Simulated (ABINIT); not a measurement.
Crystal: CuO.

```
Cu O
1.0
     4.16094    0.00000    0.00000
     0.00000    4.16094    0.00000
     0.00000    0.00000    3.88764
Cu O
3 3
Direct
  0.50000 0.00000 0.50000
  0.00000 0.50000 0.50000
  0.00000 0.00000 0.00000
  0.00000 0.00000 0.50000
  0.50000 0.00000 0.00000
  0.00000 0.50000 0.00000
```

Measurements of this composition are mostly on another form, of space group No. 15.

```yaml
Program: ABINIT 10.8.3 (patched build)
Task: single point
Functional: PBE
Potentials_or_basis: JTH PAW PBE v2.0
Cutoff: 707 eV
k_mesh: 7 × 7 × 7
Occupations: fermi-dirac, width 0.05 eV
Spin: no spin polarisation
```

On this cell: pressure 1.6 GPa; largest force under 0.003 eV/Å; band gap on the k mesh none (metal or under the smearing width).

The same run follows on a disturbed copy (atoms moved at random, drawn with an rms of 0.05 Å):

```
Cu O
1.0
     4.16094    0.00000    0.00000
     0.00000    4.16094    0.00000
     0.00000    0.00000    3.88764
Cu O
3 3
Direct
  0.50463 0.00547 0.48906
  0.99872 0.49951 0.49366
  0.01083 0.99558 0.00008
  0.00346 0.99483 0.50227
  0.50448 0.99361 0.99928
  0.00002 0.49581 0.00912
```

**Question.** What does the disturbed cell give?

**Answer.** The energy (extrapolated to zero smearing) moves by +6.6 meV/atom; pressure 1.9 GPa; largest force 0.793 eV/Å; band gap on the k mesh none (metal or under the smearing width).

Forces on the atoms (eV/Å):
```
Cu   0.016 -0.025  0.557
Cu  -0.014 -0.140  0.781
Cu  -0.190  0.011  0.007
O    0.034  0.105 -0.120
O    0.104  0.056 -0.456
O    0.050 -0.006 -0.768
```

Stress tensor (GPa, compression positive):
```
1.91 0.00 0.00
0.00 1.91 0.09
0.00 0.09 2.00
```

Caveats: an odd number of electrons without spin polarisation forces a metal; a magnetic or distorted state may lie lower; the run has no spin polarisation; semilocal functionals often make such compounds metallic where correlation or magnetic order opens a gap, which also shifts bond lengths.

Of two timed runs behind this (PBE single point; inputs of 6 atoms), the shorter took 85 s of wall time and the longer 6.8 min, on 4 MPI ranks of Arm Neoverse V2. Launch command: `mpirun --bind-to none -np 4 abinit run.abi > log 2>&1`. The hosts were shared with other jobs.
